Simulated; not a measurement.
Starting structure, Co over the place (0/4, 0/4) of the surface cell, counted from the highest slab atom, its height relaxed (Si$_{2}$W, I4/mmm (No. 139), (1 0 1) face):

```
CELL_PARAMETERS angstrom
3.20250 0.00000 0.00000
-1.60125 4.22320 0.00000
0.00000 0.00000 26.90925
ATOMIC_POSITIONS crystal
Si 0.43017 0.86034 0.31588
W 0.14376 0.28752 0.35271
Si 0.85735 0.71469 0.38955
Si 0.57393 0.14786 0.42600
W 0.28647 0.57288 0.46276
Si 0.00075 0.00146 0.50008
Si 0.71488 0.42906 0.53796
W 0.42497 0.84956 0.57026
Si 0.13482 0.26851 0.60610
Co 0.13482 0.26851 0.69455
```

These are results of DFT PBEsol, scalar-relativistic, plane waves, PAW, not measurements. Settings: cutoff 420 eV, Γ-centred mesh 10×7×1 on the computed 10-atom cell, Gaussian smearing of 0.10 eV; collinear spin from starting moments 0 0 0 0 0 0 0 0 0 3 μB. The cell repeats along c with a dipole correction in the vacuum.

Atoms 1, 2, 3, 4, 5, 6, 7, 8, 9 (counted from 1) are held. Atom 10 may move along c only. The cell is fixed. Force threshold 0.02 eV/Å.

(1) Where does it end?

The end is the local minimum or symmetric point that this start leads to.

Spin-orbit coupling is left out, which matters for the bands of heavy elements.

Answers

(1) The energy falls by 0.191 eV in 6 steps, to:

```xyz
10
Lattice="3.2025 0.0000 0.0000 -1.6012 4.2232 0.0000 0.0000 0.0000 26.9093" Properties=species:S:1:pos:R:3 pbc="T T T"
Si    0.0000    3.6334    8.5000
W     0.0000    1.2142    9.4912
Si    1.6012    3.0183   10.4825
Si    1.6012    0.6244   11.4634
W     0.0001    2.4194   12.4524
Si    0.0001    0.0062   13.4567
Si    1.6024    1.8120   14.4762
W     0.0006    3.5878   15.3452
Si    0.0018    1.1340   16.3098
Co    0.0018    1.1340   18.4409
```

Cost: 1 run of about 11 core-minutes, on Intel Xeon 6975P-C (Granite Rapids) (shared hosts).